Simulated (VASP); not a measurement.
Write the native input for VASP 6.6.1 that does the following.

| Item | Value |
| --- | --- |
| Task | single point |
| Functional | LDA |
| Potentials or basis | VASP PAW LDA potentials, release 64 (In_d, As) |
| Cutoff | 520 eV |
| k mesh | 7 × 7 × 4 |
| Occupations | fermi-dirac, width 0.05 eV |
| Spin | no spin polarisation |
| Dipole correction | no |
| Further INCAR settings | ALGO = Normal; EDIFF = 1e-06; NBANDS = 26 |

The structure of InAs lies in POSCAR:

```
InAs
1.0
    4.2531303995      0.0000000000      0.0000000000
   -2.1265651998      3.6833189715      0.0000000000
    0.0000000000      0.0000000000      6.9929794359
In As
2 2
Direct
    0.3333333333      0.6666666667      0.0005881400
    0.6666666667      0.3333333333      0.5005881400
    0.3333333333      0.6666666667      0.3749118600
    0.6666666667      0.3333333333      0.8749118600
```

Measurements of this composition are mostly on another form, of space group No. 216.

One way to write it, as run:

INCAR

```
SYSTEM = InAs
  PREC = Accurate
  ENCUT = 520
  EDIFF = 1E-6
  ISMEAR = -1
  SIGMA = 0.05
  LREAL = .False.
  LASPH = .True.
  NELM = 80
  ALGO = Normal
  ISIF = 2
  LWAVE = .False.
  LCHARG = .True.
  GGA = CA
  LELF = .True.
  LVHAR = .True.
  NBANDS = 26
```

KPOINTS

```
regular mesh
0
Gamma
  7 7 4
  0 0 0
```

Potentials or basis: VASP PAW LDA potentials, release 64 (In_d, As).

Command:

```console
$ cat potpaw_LDA.64/In_d/POTCAR potpaw_LDA.64/As/POTCAR > POTCAR
$ mpirun -np 1 vasp_std > vasp.out
```

It gave:

```yaml
Pressure: 0.1 GPa
Largest_force: 0.010 eV/Å
Band_gap_on_the_k_mesh: none (metal or under the smearing width)
```

Caveat: this crystal is a semiconductor, whose small gap the functional closes, so the metal is an error of the method.

Wall time 42 s on 1 thread of Intel(R) Xeon(R) Platinum 8488C (Sapphire Rapids), with other jobs on the host, peak memory 0.22 GiB.
